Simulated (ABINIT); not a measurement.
Li2S:

```
S Li
1.0
     0.00000    2.84450    2.84450
     2.84450    0.00000    2.84450
     2.84450    2.84450    0.00000
S Li
1 2
Direct
  0.00000 0.00000 0.00000
  0.75000 0.75000 0.75000
  0.25000 0.25000 0.25000
```

Program: ABINIT 10.8.3 (patched build). Alike in all runs: task single point; potentials or basis JTH PAW PBE v2.0; no spin polarisation; cell as given; smearing fermi-dirac 0.05 eV.

Task: Order these runs on this cell by their band gap on the k mesh, lowest first.
A. level PBEsol; k mesh 6 × 6 × 6; cutoff (eV) 544; fine-grid cutoff 1088.46 eV; mesh quality not flagged
B. level r2SCAN; k mesh 5 × 5 × 5; cutoff (eV) 653; fine-grid cutoff 1251.72 eV; mesh quality not flagged
C. level PBE; k mesh 5 × 5 × 5; cutoff (eV) 544; fine-grid cutoff 1088.46 eV; mesh quality not flagged
D. level PBEsol; k mesh 5 × 5 × 5; cutoff (eV) 544; fine-grid cutoff 1088.46 eV; mesh quality not flagged
E. level PBEsol; k mesh 3 × 3 × 3; cutoff (eV) 544; fine-grid cutoff 1088.46 eV; mesh quality coarse

Result: A (3.21 eV), D (3.50 eV), C (3.67 eV), E (3.95 eV), B (4.18 eV).

Caveats: some runs use coarse meshes; an odd mesh through Γ misses points on the zone boundary, where band edges often lie (some runs).

A k mesh can miss the band edges, odd and even meshes differently.

Wall-clock times with 3 atoms in the input: PBE single point, 4.5 s on one thread of Intel Xeon 6975P-C (Granite Rapids); PBEsol single point (3 runs), 6.5 to 8.8 s each on one thread of Intel Xeon 6975P-C (Granite Rapids); r2SCAN single point, 26 s on one thread of Arm Neoverse V2. Launch command: `abinit run.abi > log 2>&1`. This isn't a like-for-like benchmark. The hosts were shared with other jobs, which can slow a run.
